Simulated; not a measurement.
The system is TiS.

```
Ti S
1.0
     3.26717    0.00000    0.00000
    -1.63359    2.82945    0.00000
     0.00000    0.00000    3.21706
Ti S
1 1
Cartesian
  1.6336 0.9432 0.0000
  0.0000 0.0000 1.6085
```

The cell comes from a database or a generator and needn't be the stable form of this composition.

```yaml
Program: an electronic-structure code
Task: relaxation of cell and atoms
Functional: HSE06
Potentials_or_basis: built-in PAW
Cutoff: "420 eV (not typed: the program's choice for these potentials)"
k_mesh: 5 × 5 × 4
Occupations: fermi-dirac, width 0.05 eV
Spin: no spin polarisation
```

At the start: volume 14.87 Å³/atom.

Question: How do energy, volume and symmetry change on relaxing?

Answer: It ends after 5 steps and the volume is 14.50 Å³/atom (-2.5 %); space group P-6m2 (No. 187, to 0.05 Å).

Step by step:
```csv
step,energy change (eV),largest force (eV/Å),volume (Å³)
1,0.0000,0.0000,29.74
2,-0.0086,0.0000,29.02
3,-0.0088,0.0000,29.00
4,-0.0090,0.0000,29.01
5,-0.0088,0.0000,29.01
```

Final structure:
```yaml
crystal:
  lattice:
    - [3.24004, 0.00000, 0.00000]
    - [-1.62002, 2.80595, 0.00000]
    - [0.00000, 0.00000, 3.19084]
  atoms:
    - { symbol: Ti, position: [0.66667, 0.33333, 0.00000] }
    - { symbol: S, position: [0.00000, 0.00000, 0.50000] }
```

Caveat: the k mesh is coarse (spacing up to 0.49 Å⁻¹), so the values aren't converged, least of all with exact exchange; the plane-wave basis is chosen anew once the cell has moved, so the energies of steps on either side of that aren't comparable; the PAW data sets come from PBE, with cores solved anew for the run's functional, which leaves a small shift of forces and pressure.

The HSE06 cell relaxation behind this (2 atoms in its input) took 40 s (wall time) on one NVIDIA H100 GPU, with 2 threads of AMD EPYC 7R13 (Zen 3). The host was shared, so the time is rough. The program was a development build.
